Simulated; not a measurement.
SiO2 (P3_121) from a database of computed structures at its r2SCAN geometry, run at 3 levels of theory. No spin polarisation and no zero-point or thermal motion.

The HSE06 input:
```yaml
crystal:
  lattice:
    - [4.9195450082, 0.0, 0.0]
    - [-2.4597725041, 4.2604509522, 0.0]
    - [0.0, 0.0, 5.414954432]
  atoms:
    - { symbol: Si, position: [0.5311140444, 0.5311140444, 0.0] }
    - { symbol: Si, position: [0.0, 0.4688859556, 0.6666666667] }
    - { symbol: Si, position: [0.4688859556, 0.0, 0.3333333333] }
    - { symbol: O, position: [0.2691838883, 0.4131153192, 0.7844201673] }
    - { symbol: O, position: [0.5868846808, 0.8560685691, 0.1177535006] }
    - { symbol: O, position: [0.1439314309, 0.7308161117, 0.4510868339] }
    - { symbol: O, position: [0.4131153192, 0.2691838883, 0.2155798327] }
    - { symbol: O, position: [0.7308161117, 0.1439314309, 0.5489131661] }
    - { symbol: O, position: [0.8560685691, 0.5868846808, 0.8822464994] }
kpoints:
  mp_grid: { grid: [6, 6, 4] }
  band_path:
    path:
      - [0.0, 0.0, 0.0]
      - [0.5, 0.0, 0.0]
      - [0.3333333333, 0.3333333333, 0.0]
      - [0.0, 0.0, 0.5]
      - [0.5, 0.0, 0.5]
      - [0.3333333333, 0.3333333333, 0.5]
      - [0.0, 0.0, 0.05]
    npoints: 1
hamiltonian:
  xc: hse06
scf:
  occupations: { method: fixed }
  n_extra_bands: 6
output:
  forces: true
  stress: true
  eigenvalues: true
```

Main results, then, where recorded, the levels near the gap in eV from the Fermi energy (columns number the bands from 0), one row a point of the path (Γ, M, K, A, L, H, Γ–A (0.10)):
```
Crystal: 9 atoms, lattice volume = 113.495 Å³
Symmetry: 6 space group operations
Space group: P3121 (ITA 152)
```
```
Basis set: ecut = 420 eV, 2209 PW (Γ)
Bands: 30, of which v1, the nominal top of the filled ones, is band 24 counted from 1 (23 counted from 0)
k-points: 24 of 144 (time reversal used)
Exchange kernel: α = 0.2500, screened, ω = 0.2079 Å⁻¹, Wigner–Seitz truncation, v(0) = 1046.7178 eV·Å³, q-mesh 6×6×4
hybrid outer 1: dexx = +1.712e-2 eV, tail = 2.56e-5 eV
hybrid outer 2: dexx = +3.062e-7 eV, tail = 2.46e-8 eV, Δε = 8.57e-4 eV, ΔF = 3.69e-3 eV/Å
Free energy (F): -5323.251234 eV
Fermi energy:    1.174230 eV
--- Forces (eV/Å), atoms counted from 1 ---
  atom   1  Si    -0.00507    -0.00878      0.00000
  atom   2  Si    -0.00507      0.00878      0.00000
  atom   3  Si      0.01013      0.00000      0.00000
  atom   4  O     -0.03670      0.05036      0.04142
  atom   5  O     -0.02526    -0.05696      0.04142
  atom   6  O       0.06196      0.00661      0.04142
  atom   7  O       0.06196    -0.00661    -0.04142
  atom   8  O     -0.02526      0.05696    -0.04142
  atom   9  O     -0.03670    -0.05036    -0.04142
--- Stress (GPa, compression-positive) ---
        0.164174       0.000000       0.000000
        0.000000       0.164174       0.000000
        0.000000       0.000000       0.126416
  P = ⅓ Tr σ = 0.1516 GPa (1.516 kbar)
```
```tsv
band_21	band_22	band_23	band_24	band_25	band_26
-0.756	-0.318	-0.318	7.785	11.234	11.234
-0.812	-0.285	-0.044	10.182	10.907	11.647
-0.461	-0.461	0.000	10.853	10.853	11.348
-0.248	-0.248	-0.098	9.814	9.814	10.920
-0.890	-0.626	-0.195	10.953	11.407	11.572
-0.791	-0.608	-0.608	11.086	11.701	11.701
-0.749	-0.347	-0.270	7.812	11.185	11.271
```

HSE06 gives an indirect gap of 7.79 eV, from K to Γ; the least direct gap is 8.08 eV at Γ–A (0.10 of the way from Γ).

Problem. In the first input these blocks are replaced (the band path and keys that only write files left aside):
```yaml
crystal:
  # lattice and atoms as above
  host: atoms
hamiltonian:
  xc:
    exchange: pbe
    correlation: pbe
    exx: { coeff: inverse_dielectric }
```
What comes out?

Solution.
```
ε∞ on k-mesh 6×6×4 of a primitive cell: xx 2.4630, yy 2.4630, zz 2.4950; 3/Tr ε∞, of that cell with its empty space = 0.4042584890850082; k-mesh period / interband length 22.55, judged at a direct gap of 6.251 eV
Basis set: ecut = 420 eV, 2209 PW (Γ)
Bands: 30, of which v1, the nominal top of the filled ones, is band 24 counted from 1 (23 counted from 0)
k-points: 24 of 144 (time reversal used)
Exchange kernel: α = 0.4043, full range, Wigner–Seitz truncation, v(0) = 22052.1802 eV·Å³, q-mesh 6×6×4
hybrid outer 1: dexx = +8.568e-2 eV, tail = 2.43e-4 eV
hybrid outer 2: dexx = +8.844e-6 eV, tail = 1.60e-7 eV, Δε = 4.61e-3 eV, ΔF = 1.11e-2 eV/Å
hybrid outer 3: dexx = +5.318e-9 eV, tail = 4.70e-9 eV, Δε = 5.80e-5 eV, ΔF = 2.24e-4 eV/Å
Free energy (F): -5325.796561 eV
Fermi energy:    -0.334032 eV
--- Forces (eV/Å), atoms counted from 1 ---
  atom   1  Si    -0.00196    -0.00340      0.00000
  atom   2  Si    -0.00196      0.00340      0.00000
  atom   3  Si      0.00392      0.00000      0.00000
  atom   4  O     -0.12395      0.21007      0.14300
  atom   5  O     -0.11995    -0.21238      0.14300
  atom   6  O       0.24390      0.00231      0.14300
  atom   7  O       0.24390    -0.00231    -0.14300
  atom   8  O     -0.11995      0.21238    -0.14300
  atom   9  O     -0.12395    -0.21007    -0.14300
--- Stress (GPa, compression-positive) ---
       -3.113505       0.000000       0.000000
        0.000000      -3.113505       0.000000
        0.000000       0.000000      -3.211145
  P = ⅓ Tr σ = -3.1461 GPa (-31.461 kbar)
```
```tsv
band_21	band_22	band_23	band_24	band_25	band_26
-0.787	-0.328	-0.328	10.185	13.719	13.719
-0.844	-0.296	-0.047	12.668	13.389	14.149
-0.480	-0.480	0.000	13.344	13.344	13.848
-0.260	-0.260	-0.106	12.268	12.268	13.340
-0.920	-0.646	-0.202	13.560	13.952	14.026
-0.814	-0.632	-0.632	13.738	14.161	14.161
-0.780	-0.360	-0.278	10.212	13.679	13.745
```
With DDH-PBE0 the valence top lies at K and the conduction bottom at Γ, 10.18 eV higher; the smallest vertical gap, at Γ–A (0.10 of the way from Γ), is 10.49 eV. The mean pressure at these positions is -3.1 GPa, compression counted positive. (The program warns that its thresholds are loose for a hybrid's stress.)

PBE0. Against the first input these blocks differ (the band path and keys that only write files left aside):
```yaml
hamiltonian:
  xc: pbe0
```

```
Basis set: ecut = 420 eV, 2209 PW (Γ)
Bands: 30, of which v1, the nominal top of the filled ones, is band 24 counted from 1 (23 counted from 0)
k-points: 24 of 144 (time reversal used)
Exchange kernel: α = 0.2500, full range, Wigner–Seitz truncation, v(0) = 22052.1802 eV·Å³, q-mesh 6×6×4
hybrid outer 1: dexx = +2.160e-2 eV, tail = 3.49e-5 eV
hybrid outer 2: dexx = +6.733e-7 eV, tail = 2.84e-8 eV, Δε = 1.13e-3 eV, ΔF = 3.63e-3 eV/Å
Free energy (F): -5324.302271 eV
Fermi energy:    0.768202 eV
--- Forces (eV/Å), atoms counted from 1 ---
  atom   1  Si    -0.00470    -0.00814      0.00000
  atom   2  Si    -0.00470      0.00814      0.00000
  atom   3  Si      0.00940      0.00000      0.00000
  atom   4  O     -0.03877      0.05522      0.04388
  atom   5  O     -0.02844    -0.06119      0.04388
  atom   6  O       0.06721      0.00597      0.04388
  atom   7  O       0.06721    -0.00597    -0.04388
  atom   8  O     -0.02844      0.06119    -0.04388
  atom   9  O     -0.03877    -0.05522    -0.04388
--- Stress (GPa, compression-positive) ---
        0.050452       0.000000       0.000000
        0.000000       0.050452       0.000000
        0.000000       0.000000       0.014357
  P = ⅓ Tr σ = 0.0384 GPa (0.384 kbar)
```
```tsv
band_21	band_22	band_23	band_24	band_25	band_26
-0.760	-0.320	-0.320	8.549	12.016	12.016
-0.815	-0.286	-0.044	10.960	11.691	12.428
-0.462	-0.462	0.000	11.633	11.633	12.134
-0.249	-0.249	-0.098	10.591	10.591	11.695
-0.894	-0.627	-0.195	11.739	12.193	12.350
-0.793	-0.611	-0.611	11.876	12.479	12.479
-0.753	-0.350	-0.272	8.576	11.968	12.053
```

PBE0 gives an indirect gap of 8.55 eV, from K to Γ; the least direct gap is 8.85 eV at Γ–A (0.10 of the way from Γ). The mean stress, 0.0 GPa, is small, and the program warns that its thresholds are loose for a hybrid's stress.

Totals of different functionals can't be compared.

The meshes of the hybrids are coarse, so their gaps aren't converged to the digits shown.

Run times: 7 timed runs behind this (inputs of 9 atoms) took 9.3 s to 2.3 min of wall time each (median 57 s), on 2 threads of AMD EPYC 7R13 (Zen 3), plus one NVIDIA H100 GPU for 3 of the runs. Of these: PBE band structure, 9.3 s on 2 threads; PBE relaxation, 26 s on 2 threads; r2SCAN relaxation, 33 s on 2 threads; PBE0 single point, 1.9 min on one NVIDIA H100 GPU, with 2 threads; HSE06 single point, 1.9 min on one NVIDIA H100 GPU, with 2 threads. Each time covers all that its run computed. The machines were shared, so the times are rough. The program was a development build.
